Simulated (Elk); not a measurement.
# AgPd in Elk: electrostatic potential with LDA

Aim: the electrostatic potential of AgPd with LDA.

Everything below comes from runs of Elk 11.2.3 (patched build). Logs are shortened: lines on timing, memory, paths and dates and some standing lists are left out, and cuts for length are marked.

## 1. The cell of the first run

The cell holds a slab with vacuum, 6 atoms: a = 2.824 Å, b = 2.824 Å, c = 26.586 Å, α = 90.00°, β = 90.00°, γ = 120.00°.

## 2. Electrostatic potential, LDA (the (0 0 1) slab of AgPd, cut from the database cell, not relaxed)

Input file elk.in:

```
tasks
  0
  43
  33
  53

xctype
  3

rgkmax
  8.0

gmaxvr
  14.0

lmaxapw
  9

lmaxo
  8

nrmtscf
  1.5

nempty
  8

epspot
  1e-06

epsengy
  1e-05

maxscl
  120

stype
  3

swidth
  0.001837466

plot3d
  0 0 0
  1 0 0
  0 1 0
  0 0 1
  11 11 95

tshift
  .false.

sppath
  './'

avec
  5.33637045260 0.00000000000 0.00000000000
  -2.66818522620 4.62143237590 0.00000000000
  0.00000000000 0.00000000000 50.24004773634

atoms
  2
  'Pd.in'
  3
  0.3333333333 0.6666666667 0.2821045475   0.000 0.000 0.000
  0.0000000000 0.0000000000 0.4564209095   0.000 0.000 0.000
  0.6666666667 0.3333333334 0.6307372715   0.000 0.000 0.000
  'Ag.in'
  3
  0.6666666667 0.3333333333 0.3692627285   0.000 0.000 0.000
  0.3333333334 0.6666666667 0.5435790905   0.000 0.000 0.000
  0.0000000000 0.0000000000 0.7178954525   0.000 0.000 0.000

ngridk
  9 9 1
```

Input file Pd.in:

```
 'Pd'                                       : spsymb
 'palladium'                                : spname
  -46.0000                                  : spzn
   193991.7927                              : spmass
  0.294884E-06    2.5500    40.2224    500    : rminsp, rmt, rmaxsp, nrmt
  14                                        : nstsp
   1   0   1   2.00000  T                   : nsp, lsp, ksp, occsp, spcore
   2   0   1   2.00000  T
   2   1   1   2.00000  T
   2   1   2   4.00000  T
   3   0   1   2.00000  T
   3   1   1   2.00000  T
   3   1   2   4.00000  T
   3   2   2   4.00000  T
   3   2   3   6.00000  T
   4   0   1   2.00000  F
   4   1   1   2.00000  F
   4   1   2   4.00000  F
   4   2   2   4.00000  F
   4   2   3   6.00000  F
   1                                        : apword
    0.1500   0  F                           : apwe0, apwdm, apwve
   0                                        : nlx
   6                                        : nlorb
   0   2                                    : lorbl, lorbord
    0.1500   0  F                           : lorbe0, lorbdm, lorbve
    0.1500   1  F
   1   2                                    : lorbl, lorbord
    0.1500   0  F                           : lorbe0, lorbdm, lorbve
    0.1500   1  F
   2   2                                    : lorbl, lorbord
    0.1500   0  F                           : lorbe0, lorbdm, lorbve
    0.1500   1  F
   0   2                                    : lorbl, lorbord
    0.1500   0  F                           : lorbe0, lorbdm, lorbve
   -3.1379   0  T
   1   2                                    : lorbl, lorbord
    0.1500   0  F                           : lorbe0, lorbdm, lorbve
   -1.8352   0  T
   2   2                                    : lorbl, lorbord
    0.1500   0  F                           : lorbe0, lorbdm, lorbve
   -0.1522   0  T
```

Input file Ag.in:

```
 'Ag'                                       : spsymb
 'silver'                                   : spname
  -47.0000                                  : spzn
   196631.6998                              : spmass
  0.291730E-06    2.5500    45.2731    600    : rminsp, rmt, rmaxsp, nrmt
  15                                        : nstsp
   1   0   1   2.00000  T                   : nsp, lsp, ksp, occsp, spcore
   2   0   1   2.00000  T
   2   1   1   2.00000  T
   2   1   2   4.00000  T
   3   0   1   2.00000  T
   3   1   1   2.00000  T
   3   1   2   4.00000  T
   3   2   2   4.00000  T
   3   2   3   6.00000  T
   4   0   1   2.00000  F
   4   1   1   2.00000  F
   4   1   2   4.00000  F
   4   2   2   4.00000  F
   4   2   3   6.00000  F
   5   0   1   1.00000  F
   1                                        : apword
    0.1500   0  F                           : apwe0, apwdm, apwve
   0                                        : nlx
   6                                        : nlorb
   0   2                                    : lorbl, lorbord
    0.1500   0  F                           : lorbe0, lorbdm, lorbve
    0.1500   1  F
   1   2                                    : lorbl, lorbord
    0.1500   0  F                           : lorbe0, lorbdm, lorbve
    0.1500   1  F
   2   2                                    : lorbl, lorbord
    0.1500   0  F                           : lorbe0, lorbdm, lorbve
    0.1500   1  F
   0   2                                    : lorbl, lorbord
    0.1500   0  F                           : lorbe0, lorbdm, lorbve
   -3.4920   0  T
   1   2                                    : lorbl, lorbord
    0.1500   0  F                           : lorbe0, lorbdm, lorbve
   -2.0961   0  T
   2   2                                    : lorbl, lorbord
    0.1500   0  F                           : lorbe0, lorbdm, lorbve
   -0.2735   0  T
```

Potentials or basis: APW+lo.

The run is started by

```bash
$ OMP_NUM_THREADS=8 elk
```

INFO.OUT:

```text
┌─────────────────────────┐
│ Elk code version 11.2.3 │
└─────────────────────────┘

All units are atomic (Hartree, Bohr, etc.)

┌─────────────────────────────────────────────────┐
│ Ground-state run starting from atomic densities │
└─────────────────────────────────────────────────┘

Lattice vectors :
   5.336370453       0.000000000       0.000000000
  -2.668185226       4.621432376       0.000000000
   0.000000000       0.000000000       50.24004774

Reciprocal lattice vectors :
   1.177426748      0.6797876498      -0.000000000
   0.000000000       1.359575300       0.000000000
   0.000000000      -0.000000000      0.1250632830

Unit cell volume      :    1239.003738
Brillouin zone volume :   0.2002013439

Muffin-tin inner radius fraction :   0.1000000000E-01

Nuclei treated as point charges

Species : 1 (Pd)
 parameters loaded from : Pd.in
 name : palladium
 nuclear charge    :   -46.00000000
 electronic charge :    46.00000000
 atomic mass :    193991.7927
 muffin-tin radius :    2.550000000
 number of radial points in muffin-tin :    749
 inner part over the whole radius :   0.9852149146E-02
 number on inner part of muffin-tin    :    538
 approximate nuclear radius :   0.8586907259E-04
 number of mesh points to nuclear radius :    279
 atomic positions (lattice), magnetic fields (Cartesian) :
  1 :   0.33333333  0.66666667  0.28210455    0.00000000  0.00000000  0.00000000
  2 :   0.00000000  0.00000000  0.45642091    0.00000000  0.00000000  0.00000000
  3 :   0.66666667  0.33333333  0.63073727    0.00000000  0.00000000  0.00000000

Species : 2 (Ag)
 parameters loaded from : Ag.in
 name : silver
 nuclear charge    :   -47.00000000
 electronic charge :    47.00000000
 atomic mass :    196631.6998
 muffin-tin radius :    2.550000000
 number of radial points in muffin-tin :    897
 inner part over the whole radius :   0.9957741313E-02
 number on inner part of muffin-tin    :    645
 approximate nuclear radius :   0.8648227117E-04
 number of mesh points to nuclear radius :    334
 atomic positions (lattice), magnetic fields (Cartesian) :
  1 :   0.66666667  0.33333333  0.36926273    0.00000000  0.00000000  0.00000000
  2 :   0.33333333  0.66666667  0.54357909    0.00000000  0.00000000  0.00000000
  3 :   0.00000000  0.00000000  0.71789545    0.00000000  0.00000000  0.00000000

Total number of atoms per unit cell :    6
Total muffin-tin volume :    416.7354071
 ratio of muffin-tin to unit cell volume :   0.3363471749

Spin treatment :
 spin-unpolarised

Number of Bravais lattice symmetries :   24
Number of crystal symmetries         :    6
Crystal has no inversion symmetry
Complex Hermitian eigensolver will be used

k-point grid :      9     9     1
k-point offset :    0.000000000       0.000000000       0.000000000
k-point set is reduced with full crystal symmetry group
Total number of k-points :       19

Muffin-tin radius times maximum |G+k| :    8.000000000
 using average radius
Maximum |G+k| for APW functions       :    3.137254902
Maximum (1/2)|G+k|²                   :    4.921184160
Maximum |G| for potential and density :    14.00000000
Constant for pseudocharge density :    9
 order of it for each species :   16  16
 order of it for pair densities of each species (exact exchange by exxq0 0: 18) :   13  13
Radial integration step length :    1

G-vector grid sizes :     24    24   224
Number of G-vectors :    57409

Maximum angular momentum used for
 APW functions            :    9
 outer part of muffin-tin :    8
 inner part of muffin-tin :    2

Total nuclear charge    :   -279.0000000
Total core charge       :    168.0000000
Total valence charge    :    111.0000000
Total excess charge     :    0.000000000
Total electronic charge :    279.0000000

Effective Wigner radius, rₛ :    1.019670687

Number of empty states         :     48
Total number of valence states :    104
Total number of core states    :    168

Third-order local-orbitals added for an l without core states : T
Total number of local-orbitals :    108

Exchange-correlation functional :      3     0     0
 Perdew-Wang/Ceperley-Alder, Phys. Rev. B 45, 13244 (1992)
 gradient requirement :    0
 local density approximation (LDA)

Smearing type :    3
[... 16 lines left out ...]

Energies :
 Fermi                       :     0.51224652031968E-02
 sum of occupied eigenvalues :     -18644.849885509
 electron kinetic            :      32422.874486633
 core electron kinetic       :      31344.324363729
 Coulomb                     :     -62637.688851496
 Coulomb potential           :     -49994.588883216
 nuclear-nuclear             :      15539.944524744
 electron-nuclear            :     -106425.93658867
 Madelung                    :     -37640.394409888
 xc potential                :     -1073.1354889255
 exchange                    :     -822.58561134123
 correlation                 :     -26.415461758499
 electron entropic           :    -0.12050267434829E-02
 total energy                :     -31063.816642990

Density of states at Fermi energy :    98.00470549
 (states/Hartree/unit cell)

Estimated indirect band gap :   0.1857829353E-02
 from k-point 2 to k-point 1
Estimated direct band gap   :   0.1064762886E-01
 at k-point 1

Charges :
 core                        :    168.0000000
 valence                     :    111.0000000
 interstitial                :    7.997988810
 muffin-tins (core leakage)
  species : 1 (Pd)
   atom 1                    :    43.91869741     ( -0.2353627824E-05)
   atom 2                    :    44.38051586     ( -0.2353574633E-05)
   atom 3                    :    44.30145252     ( -0.2353575240E-05)
  species : 2 (Ag)
   atom 1                    :    46.17840075     ( -0.1147131275E-05)
   atom 2                    :    46.17323732     ( -0.1147131265E-05)
   atom 3                    :    46.04970733     ( -0.1147143543E-05)
 total in muffin-tins        :    271.0020112
 total calculated charge     :    278.9983539
 total charge                :    279.0000000
 error                       :   0.1646124360E-02

┌─────────────────┐
│ Loop number : 2 │
└─────────────────┘

Energies :
 Fermi                       :     0.88646616052659E-03
 sum of occupied eigenvalues :     -18645.309955496
 electron kinetic            :      32427.402721314
 core electron kinetic       :      31345.940600563
 Coulomb                     :     -62639.549165638
 Coulomb potential           :     -50029.361634064
 nuclear-nuclear             :      15539.944524744
 electron-nuclear            :     -106394.96335269
 Madelung                    :     -37624.868348606
 xc potential                :     -1043.3510427465
 exchange                    :     -822.70775206185
 correlation                 :     -26.419440203560
 electron entropic           :    -0.14085410536077E-02
 total energy                :     -31061.275045130

Density of states at Fermi energy :    124.8047763
 (states/Hartree/unit cell)

Estimated indirect band gap :   0.2662689298E-02
 from k-point 15 to k-point 4
Estimated direct band gap   :   0.3875741215E-02
 at k-point 15

Charges :
 core                        :    168.0000000
 valence                     :    111.0000000
 interstitial                :    7.916714281
 muffin-tins (core leakage)
  species : 1 (Pd)
   atom 1                    :    44.33381573     ( -0.2353655592E-05)
   atom 2                    :    44.37087339     ( -0.2353600177E-05)
   atom 3                    :    44.07435274     ( -0.2353600042E-05)
  species : 2 (Ag)
   atom 1                    :    46.16881948     ( -0.1147132824E-05)
   atom 2                    :    46.13682546     ( -0.1147131957E-05)
   atom 3                    :    45.99859892     ( -0.1147144378E-05)
 total in muffin-tins        :    271.0832857
 total calculated charge     :    278.9983625
 total charge                :    279.0000000
 error                       :   0.1637475353E-02

RMS change in Kohn-Sham potential (target) :   0.3692428041     (  0.1000000000E-05)
Absolute change in total energy (target)   :    2.541597860     (  0.1000000000E-04)

[... 63 loops left out; their totals and residuals stand in TOTENERGY.OUT and RMSDVS.OUT ...]

┌──────────────────┐
│ Loop number : 66 │
└──────────────────┘

Energies :
 Fermi                       :     0.35484160307042E-01
 sum of occupied eigenvalues :     -18639.748952683
 electron kinetic            :      32461.161983912
 core electron kinetic       :      31346.056967018
 Coulomb                     :     -62673.640027693
 Coulomb potential           :     -49971.519220104
 nuclear-nuclear             :      15539.944524744
 electron-nuclear            :     -106522.18612753
 Madelung                    :     -37687.880417641
 xc potential                :     -1129.3917164906
 exchange                    :     -825.30707514601
 correlation                 :     -26.500747808816
 electron entropic           :    -0.81961369152138E-03
 total energy                :     -31064.286686350

Density of states at Fermi energy :    74.43880315
 (states/Hartree/unit cell)

Estimated indirect band gap :   0.1599823479E-02
 from k-point 6 to k-point 6
Estimated direct band gap   :   0.1599823479E-02
 at k-point 6

Charges :
 core                        :    168.0000000
 valence                     :    111.0000000
 interstitial                :    6.526670185
 muffin-tins (core leakage)
  species : 1 (Pd)
   atom 1                    :    44.85751440     ( -0.2354051318E-05)
   atom 2                    :    44.94892594     ( -0.2354039776E-05)
   atom 3                    :    44.95289903     ( -0.2354034024E-05)
  species : 2 (Ag)
   atom 1                    :    45.92578720     ( -0.1147221695E-05)
   atom 2                    :    45.93117211     ( -0.1147222012E-05)
   atom 3                    :    45.85703115     ( -0.1147222623E-05)
 total in muffin-tins        :    272.4733298
 total calculated charge     :    278.9983560
 total charge                :    279.0000000
 error                       :   0.1644034505E-02

RMS change in Kohn-Sham potential (target) :   0.5588445362E-06 (  0.1000000000E-05)
Absolute change in total energy (target)   :   0.9393101209E-05 (  0.1000000000E-04)

Convergence targets achieved

┌──────────────────┐
│ Loop number : 67 │
└──────────────────┘

Energies :
 Fermi                       :     0.35484149545305E-01
 sum of occupied eigenvalues :     -18639.748954751
 electron kinetic            :      32461.161981563
 core electron kinetic       :      31346.056965888
 Coulomb                     :     -62673.640028888
 Coulomb potential           :     -49971.519130883
 nuclear-nuclear             :      15539.944524744
 electron-nuclear            :     -106522.18621923
 Madelung                    :     -37687.880463447
 xc potential                :     -1129.3918054311
 exchange                    :     -825.30707526739
 correlation                 :     -26.500747813372
 electron entropic           :    -0.81961543915930E-03
 total energy                :     -31064.286690021

Density of states at Fermi energy :    74.43896284
 (states/Hartree/unit cell)

Estimated indirect band gap :   0.1599832333E-02
 from k-point 5 to k-point 5
Estimated direct band gap   :   0.1599832333E-02
 at k-point 5

Charges :
 core                        :    168.0000000
 valence                     :    111.0000000
 interstitial                :    6.526670089
 muffin-tins (core leakage)
  species : 1 (Pd)
   atom 1                    :    44.85751410     ( -0.2354052157E-05)
   atom 2                    :    44.94892607     ( -0.2354040060E-05)
   atom 3                    :    44.95289943     ( -0.2354033700E-05)
  species : 2 (Ag)
   atom 1                    :    45.92578690     ( -0.1147221990E-05)
   atom 2                    :    45.93117240     ( -0.1147221724E-05)
   atom 3                    :    45.85703101     ( -0.1147223415E-05)
 total in muffin-tins        :    272.4733299
 total calculated charge     :    278.9983560
 total charge                :    279.0000000
 error                       :   0.1644034530E-02

┌──────────────────────────────┐
│ Self-consistent loop stopped │
└──────────────────────────────┘

Wrote STATE.OUT
```

Run time: 3 min. Hardware: 8 threads of Arm Neoverse V2, shared host; peak memory 0.6 GiB.

What came out:

| Property | Result |
| --- | --- |
| Free energy | -845302.3036 eV |
| Band gap on the k mesh | none (metal or under the smearing width) |
| Work function | 5.45 eV |
| Density of states at the Fermi level | 2.74 states/eV per cell |

Caveat: levels beside a vacuum are less certain in this program.
